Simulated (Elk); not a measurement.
Eigenvalues along a path: a virtual crystal with nuclear charges 73.00, 44.30

```
cell (Å)
  3.0530 0.0000 0.0000
  0.0000 3.0530 0.0000
  0.0000 0.0000 3.3890
atom  nuclear charge  fractional position
  1  73.00  0.5000 0.5000 0.5000
  2  44.30  0.0000 0.0000 0.0000
```

The cell is entry 1523017 of the Crystallography Open Database, unrelaxed.

All numbers are LDA results (scalar-relativistic) from Elk 11.2.3 (with local patches), with a Γ-centred 10×10×9 k mesh, Fermi–Dirac smearing of 0.054 eV, R·Kmax = 7.5, lmax = 8, sphere radii Ta 2.55, Z=44.30 2.37 bohr, no spin polarisation. Methods: all-electron APW+lo with Dirac cores.

This run: nuclear charge of Ru moved to 44.3.

Fractional nuclear charges stand for the mean of neighbouring elements (virtual-crystal approximation).

Spin–orbit coupling is left out of the bands (the Dirac cores keep it), which matters for the heavy atoms. Elk's basis wasn't converged run by run.

Path points, in fractions of the reciprocal vectors: Γ (0.000, 0.000, 0.000), X (0.000, 0.500, 0.000), M (0.500, 0.500, 0.000), Z (0.000, 0.000, 0.500), R (0.000, 0.500, 0.500), A (0.500, 0.500, 0.500). Levels in eV from the Fermi level; bands 9 to 27, counted from the lowest band of the run. The gap is zero.

```
# k(1/Å) point b9 b10 b11 b12 b13 b14 b15 b16 b17 b18 b19 b20 b21 b22 b23 b24 b25 b26 b27
0.000 Γ -20.29 -20.28 -20.28 -20.27 -20.27 -20.27 -20.27 -8.73 -5.91 -5.71 -2.57 -2.57 -1.74 0.27 1.60 4.27 4.34 4.34 6.45
0.257 - -20.29 -20.28 -20.28 -20.27 -20.27 -20.27 -20.27 -8.35 -5.70 -5.45 -2.64 -2.44 -1.86 0.30 1.41 2.81 3.37 4.10 8.12
0.515 - -20.29 -20.29 -20.28 -20.28 -20.27 -20.27 -20.27 -7.32 -5.15 -4.76 -2.76 -2.11 -2.05 -0.23 1.01 1.53 1.92 3.46 6.16
0.772 - -20.30 -20.29 -20.29 -20.28 -20.27 -20.26 -20.26 -5.93 -4.41 -4.15 -2.82 -2.20 -1.70 -1.34 -0.25 0.84 1.58 2.75 5.34
1.029 X -20.30 -20.29 -20.29 -20.28 -20.27 -20.26 -20.26 -4.87 -4.44 -3.71 -2.80 -2.25 -2.07 -1.49 -0.73 0.45 1.31 2.44 5.60
1.286 - -20.30 -20.29 -20.28 -20.28 -20.28 -20.26 -20.26 -4.94 -4.46 -3.69 -3.16 -2.66 -2.62 -0.85 0.42 0.64 1.69 2.83 5.63
1.544 - -20.29 -20.28 -20.28 -20.28 -20.27 -20.27 -20.26 -5.44 -5.09 -3.87 -3.73 -2.73 -1.64 0.47 0.70 2.22 2.35 3.59 5.63
1.801 - -20.29 -20.29 -20.28 -20.27 -20.27 -20.27 -20.25 -5.94 -5.68 -4.46 -4.43 -1.19 0.18 0.60 2.08 2.19 3.83 4.22 5.38
2.058 M -20.29 -20.29 -20.28 -20.28 -20.27 -20.27 -20.25 -6.13 -5.92 -4.68 -4.68 -0.12 0.82 1.32 1.32 2.78 4.45 4.45 5.10
2.301 - -20.29 -20.29 -20.28 -20.28 -20.28 -20.27 -20.25 -5.99 -5.70 -4.56 -4.39 -1.03 -0.11 1.15 1.65 2.37 3.75 4.42 5.44
2.543 - -20.29 -20.29 -20.28 -20.28 -20.27 -20.27 -20.26 -5.86 -5.14 -4.20 -3.57 -2.46 -1.66 0.54 1.53 1.68 2.29 4.35 6.49
2.786 - -20.28 -20.28 -20.28 -20.28 -20.28 -20.27 -20.26 -6.38 -4.82 -3.78 -3.70 -2.47 -2.39 0.38 1.02 1.06 1.32 4.31 7.77
3.028 - -20.28 -20.28 -20.28 -20.27 -20.27 -20.27 -20.27 -7.48 -5.20 -4.82 -3.16 -2.17 -1.99 0.63 1.09 1.12 1.72 4.28 8.73
3.271 - -20.29 -20.28 -20.28 -20.27 -20.27 -20.27 -20.27 -8.39 -5.71 -5.48 -2.73 -2.37 -1.85 0.36 1.41 2.81 3.37 4.31 8.10
3.513 Γ -20.29 -20.28 -20.28 -20.27 -20.27 -20.27 -20.27 -8.73 -5.91 -5.71 -2.57 -2.57 -1.74 0.27 1.60 4.27 4.34 4.34 6.45
3.745 - -20.29 -20.28 -20.28 -20.27 -20.27 -20.27 -20.27 -8.43 -5.71 -5.56 -2.53 -2.53 -1.67 -0.07 1.52 3.58 3.58 4.10 5.61
3.977 - -20.29 -20.28 -20.28 -20.28 -20.27 -20.27 -20.27 -7.58 -5.22 -5.15 -2.39 -2.39 -1.47 -0.91 1.18 2.24 2.24 3.69 4.11
4.209 - -20.30 -20.28 -20.28 -20.28 -20.27 -20.27 -20.27 -6.41 -4.83 -4.52 -2.19 -2.19 -1.92 -1.24 0.31 1.17 1.17 3.23 3.26
4.440 Z -20.30 -20.28 -20.28 -20.28 -20.27 -20.27 -20.27 -5.54 -4.94 -4.08 -2.52 -2.07 -2.07 -1.13 -0.23 0.75 0.75 3.02 3.08
4.646 - -20.30 -20.28 -20.28 -20.28 -20.27 -20.27 -20.27 -5.48 -4.90 -4.01 -2.80 -2.25 -1.66 -1.46 -0.53 1.16 1.35 3.13 3.20
4.852 - -20.30 -20.29 -20.28 -20.27 -20.27 -20.27 -20.27 -5.52 -5.07 -3.49 -2.68 -2.51 -2.44 -0.85 -0.58 1.71 2.43 3.43 3.51
5.058 - -20.30 -20.29 -20.28 -20.27 -20.27 -20.27 -20.26 -5.79 -5.43 -3.14 -3.09 -2.46 -1.44 -0.97 0.26 1.88 3.49 3.81 3.83
5.263 - -20.30 -20.29 -20.28 -20.27 -20.27 -20.26 -20.26 -6.04 -5.73 -3.50 -3.47 -1.32 -0.81 -0.12 0.85 1.42 4.07 4.11 4.28
5.469 R -20.29 -20.29 -20.28 -20.27 -20.27 -20.26 -20.26 -6.13 -5.85 -3.65 -3.60 -1.12 0.23 0.49 0.66 0.95 4.16 4.22 4.59
5.727 - -20.29 -20.29 -20.28 -20.27 -20.27 -20.26 -20.26 -5.77 -5.51 -3.74 -3.67 -1.05 -0.19 -0.17 0.24 1.24 4.22 5.16 5.40
5.984 - -20.29 -20.29 -20.28 -20.28 -20.28 -20.27 -20.26 -4.86 -4.56 -3.90 -3.78 -1.54 -1.33 -0.89 0.23 2.15 4.23 6.98 7.09
6.241 - -20.29 -20.29 -20.28 -20.28 -20.27 -20.27 -20.25 -3.99 -3.94 -3.76 -3.34 -2.65 -2.27 -0.73 0.11 3.41 4.46 7.85 7.99
6.498 A -20.29 -20.29 -20.29 -20.28 -20.27 -20.27 -20.25 -4.00 -3.56 -3.56 -3.25 -2.65 -2.65 -0.68 -0.06 3.71 5.20 7.18 8.74
6.741 - -20.29 -20.29 -20.29 -20.28 -20.27 -20.27 -20.25 -4.01 -3.95 -3.56 -2.85 -2.85 -2.78 -0.73 0.15 3.56 4.36 7.35 7.80
6.983 - -20.29 -20.28 -20.28 -20.28 -20.28 -20.27 -20.26 -4.42 -4.08 -3.57 -3.27 -3.04 -2.44 -0.79 0.52 2.80 3.04 6.37 7.38
7.226 - -20.29 -20.28 -20.28 -20.28 -20.27 -20.27 -20.27 -4.79 -4.23 -3.65 -3.53 -3.11 -2.28 -0.75 0.80 1.25 2.65 5.58 5.59
7.468 - -20.30 -20.28 -20.28 -20.27 -20.27 -20.27 -20.27 -5.13 -4.55 -3.90 -3.35 -2.68 -2.27 -0.61 -0.15 0.86 2.72 3.71 4.50
7.711 - -20.30 -20.28 -20.28 -20.28 -20.27 -20.27 -20.27 -5.42 -4.83 -4.04 -2.97 -2.17 -1.82 -1.33 -0.44 0.79 1.89 2.94 3.48
7.954 Z -20.30 -20.28 -20.28 -20.28 -20.27 -20.27 -20.27 -5.54 -4.94 -4.08 -2.52 -2.07 -2.07 -1.13 -0.23 0.75 0.75 3.02 3.08
```

Timing: the Elk run behind this (2 atoms in its input) needed 72 s (wall time) on one thread of Arm Neoverse N1. Launch command: `OMP_NUM_THREADS=1 elk`. The host was shared with other jobs, which can slow a run.
